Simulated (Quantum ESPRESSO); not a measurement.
# AlP (F-43m) in Quantum ESPRESSO: single point with PBE

Aim: the single point of AlP with PBE.

All numbers are computed with Quantum ESPRESSO 7.5; they aren't measurements. Logs are shortened: lines on timing, memory, paths and dates and some standing lists are left out, and cuts for length are marked.

**Measured values to compare with.**

A printed reference work, data compilation reports, for a bulk crystal of AlP at 4.2 K: band gap 2.505 eV (indirect).

How close the calculation comes is told below.

## (1) The crystal as given

It takes space group F-43m (No. 216, cubic). The conventional cell has a = 5.451 Å, b = 5.451 Å, c = 5.451 Å, α = 90.00°, β = 90.00°, γ = 90.00°. P (site symmetry -43m) has 4 Al at 2.36 Å as nearest neighbours. Around Al (site symmetry -43m) lie 4 P at 2.36 Å.

## (2) Single point, PBE

scf.in reads:

```
&CONTROL
  calculation = 'scf'
  prefix = 'pwscf'
  outdir = './tmp'
  pseudo_dir = './pseudo'
/
&SYSTEM
  ibrav = 0
  nat = 2
  ntyp = 2
  ecutwfc = 44
  nbnd = 9
  occupations = 'smearing'
  smearing = 'fd'
  degauss = 0.00367493
  force_symmorphic = .true.
/
&ELECTRONS
  conv_thr = 4d-10
  electron_maxstep = 120
  mixing_beta = 0.5
/
ATOMIC_SPECIES
P     30.9738 P.upf
Al    26.9815 Al.upf
CELL_PARAMETERS angstrom
   0.0000000000    2.7255000000    2.7255000000
   2.7255000000    0.0000000000    2.7255000000
   2.7255000000    2.7255000000    0.0000000000
ATOMIC_POSITIONS crystal
P      0.7500000000    0.7500000000    0.7500000000
Al     0.0000000000    0.0000000000    0.0000000000
K_POINTS automatic
24 24 24 0 0 0
```

nscf.in reads:

```
&CONTROL
  calculation = 'nscf'
  prefix = 'pwscf'
  outdir = './tmp'
  pseudo_dir = './pseudo'
/
&SYSTEM
  ibrav = 0
  nat = 2
  ntyp = 2
  ecutwfc = 44
  nbnd = 34
  occupations = 'fixed'
  force_symmorphic = .true.
/
&ELECTRONS
  conv_thr = 1d-08
  diago_full_acc = .true.
  diago_thr_init = 1d-06
/
ATOMIC_SPECIES
P     30.9738 P.upf
Al    26.9815 Al.upf
CELL_PARAMETERS angstrom
   0.0000000000    2.7255000000    2.7255000000
   2.7255000000    0.0000000000    2.7255000000
   2.7255000000    2.7255000000    0.0000000000
ATOMIC_POSITIONS crystal
P      0.7500000000    0.7500000000    0.7500000000
Al     0.0000000000    0.0000000000    0.0000000000
K_POINTS automatic
24 24 24 0 0 0
```

Potentials or basis: PseudoDojo 0.4.1 SR PBE standard.

Command:

```console
$ OMP_NUM_THREADS=1 pw.x -in scf.in > scf.out
$ OMP_NUM_THREADS=1 pw.x -in nscf.in > nscf.out
```

scf.out:

```text
This program is part of the open-source Quantum ESPRESSO suite
     for quantum simulation of materials; please cite
[... 9 lines left out ...]
     --------------------
     sticks:   dense  smooth     PW     G-vecs:    dense   smooth      PW
     Sum         649     649    199                10849    10849    1917

     Using Slab Decomposition

     bravais-lattice index     =            0
     lattice parameter (alat)  =       7.2838  a.u.
     unit-cell volume          =     273.2531 (a.u.)^3
     number of atoms/cell      =            2
     number of atomic types    =            2
     number of electrons       =         8.00
     number of Kohn-Sham states=            9
     kinetic-energy cutoff     =      44.0000  Ry
     charge density cutoff     =     176.0000  Ry
     scf convergence threshold =      4.0E-10
     mixing beta               =       0.5000
     number of iterations used =            8  plain     mixing
     Exchange-correlation= PBE
                           (   1   4   3   4   0   0   0)

     celldm(1)=   7.283834  celldm(2)=   0.000000  celldm(3)=   0.000000
     celldm(4)=   0.000000  celldm(5)=   0.000000  celldm(6)=   0.000000

     crystal axes: (cart. coord. in units of alat)
               a(1) = (   0.000000   0.707107   0.707107 )
               a(2) = (   0.707107   0.000000   0.707107 )
               a(3) = (   0.707107   0.707107   0.000000 )

     reciprocal axes: (cart. coord. in units 2 pi/alat)
               b(1) = ( -0.707107  0.707107  0.707107 )
               b(2) = (  0.707107 -0.707107  0.707107 )
               b(3) = (  0.707107  0.707107 -0.707107 )

     PseudoPot. # 1 for P  read from file:
     P.upf
     Pseudo is Norm-conserving + core correction, Zval =  5.0
     Generated using ONCVPSP code by D. R. Hamann
     Using radial grid of 1298 points,  6 beta functions with:
                l(1) =   0
                l(2) =   0
                l(3) =   1
                l(4) =   1
                l(5) =   2
                l(6) =   2

     PseudoPot. # 2 for Al read from file:
     Al.upf
     Pseudo is Norm-conserving + core correction, Zval =  3.0
     Generated using ONCVPSP code by D. R. Hamann
     Using radial grid of 1876 points,  6 beta functions with:
                l(1) =   0
                l(2) =   0
                l(3) =   1
                l(4) =   1
                l(5) =   2
                l(6) =   2

     atomic species   valence    mass     pseudopotential
     P                 5.00    30.97380     P ( 1.00)
     Al                3.00    26.98150     Al( 1.00)

     24 Sym. Ops. (no inversion) found

   Cartesian axes

     site n.     atom                  positions (alat units)
         1        P      tau(   1) = (   1.0606602   1.0606602   1.0606602  )
         2        Al     tau(   2) = (   0.0000000   0.0000000   0.0000000  )

     number of k points=   413  Fermi-Dirac smearing, width (Ry)=  0.0037

     Number of k-points >= 100: set verbosity='high' to print them.

     Dense  grid:    10849 G-vectors     FFT dimensions: (  32,  32,  32)

     Initial potential from superposition of free atoms

     starting charge       7.9974, renormalised to       8.0000
     Starting wfcs are    8 randomized atomic wfcs +    1 random wfcs

     Self-consistent Calculation

     iteration #  1     ecut=    44.00 Ry     beta= 0.50
     Davidson diagonalization with overlap
     ethr =  1.00E-02,  avg # of iterations =  7.2

     total energy              =     -18.56296380 Ry
     estimated scf accuracy    <       0.09389039 Ry

     iteration #  2     ecut=    44.00 Ry     beta= 0.50
     Davidson diagonalization with overlap
     ethr =  1.17E-03,  avg # of iterations =  1.7

     total energy              =     -18.57641770 Ry
     estimated scf accuracy    <       0.00734314 Ry

     iteration #  3     ecut=    44.00 Ry     beta= 0.50
     Davidson diagonalization with overlap
     ethr =  9.18E-05,  avg # of iterations =  4.7

     total energy              =     -18.57678103 Ry
     estimated scf accuracy    <       0.00133869 Ry

     iteration #  4     ecut=    44.00 Ry     beta= 0.50
     Davidson diagonalization with overlap
     ethr =  1.67E-05,  avg # of iterations =  2.8

     total energy              =     -18.57686735 Ry
     estimated scf accuracy    <       0.00001110 Ry

     iteration #  5     ecut=    44.00 Ry     beta= 0.50
     Davidson diagonalization with overlap
     ethr =  1.39E-07,  avg # of iterations =  4.4

     total energy              =     -18.57687676 Ry
     estimated scf accuracy    <       0.00000189 Ry

     iteration #  6     ecut=    44.00 Ry     beta= 0.50
     Davidson diagonalization with overlap
     ethr =  2.37E-08,  avg # of iterations =  1.7

     total energy              =     -18.57687710 Ry
     estimated scf accuracy    <       0.00000003 Ry

     iteration #  7     ecut=    44.00 Ry     beta= 0.50
     Davidson diagonalization with overlap
     ethr =  4.22E-10,  avg # of iterations =  3.6

     total energy              =     -18.57687713 Ry
     estimated scf accuracy    <       0.00000003 Ry

     iteration #  8     ecut=    44.00 Ry     beta= 0.50
     Davidson diagonalization with overlap
     ethr =  3.23E-10,  avg # of iterations =  1.3

     End of self-consistent calculation

     Number of k-points >= 100: set verbosity='high' to print the bands.

     the Fermi energy is     5.9046 ev

!    total energy              =     -18.57687713 Ry
     estimated scf accuracy    <          3.3E-10 Ry
     smearing contrib. (-TS)   =      -0.00000000 Ry
     internal energy E=F+TS    =     -18.57687713 Ry

     The total energy is F=E-TS. E is the sum of the following terms:
     one-electron contribution =       3.36112065 Ry
     hartree contribution      =       1.83736739 Ry
     xc contribution           =      -6.30665462 Ry
     ewald contribution        =     -17.46871055 Ry

     convergence has been achieved in   8 iterations

=------------------------------------------------------------------------------=
   JOB DONE.
=------------------------------------------------------------------------------=
```

Run time: 2.2 min. Hardware: 1 thread of Arm Neoverse V2, shared host; peak memory 0.11 GiB.

Results:

| Quantity | Value |
| --- | --- |
| Band gap on the k mesh, mean-field level | 1.57 eV, indirect (least direct gap 3.33 eV) |

Levels at points of the mesh, in eV from the valence-band top:
| k point | band 1 | band 2 | band 3 | band 4 | band 5 | band 6 | band 7 | band 8 | band 9 |
| --- | --- | --- | --- | --- | --- | --- | --- | --- | --- |
| (0.00, 0.00, 0.00) | -11.54 | 0.00 | 0.00 | 0.00 | 3.33 | 4.57 | 4.57 | 4.57 | 8.82 |
| (0.00, 0.00, -0.50) | -9.85 | -5.55 | -0.77 | -0.77 | 2.83 | 4.82 | 4.82 | 8.29 | 11.50 |
| (0.00, -0.50, -0.50) | -9.18 | -5.32 | -2.11 | -2.11 | 1.57 | 2.47 | 11.09 | 11.09 | 12.06 |

## (3) Against experiment

Step 2. Measured gap of AlP: 2.505 eV (indirect; 4.2 K; a printed reference work, data compilation). This calculation gives 1.57 eV (-0.94 eV). The value is that of PBE on a finite k mesh, which can miss the band edges, without temperature or zero-point motion. Semilocal functionals fall short of measured gaps as a rule.
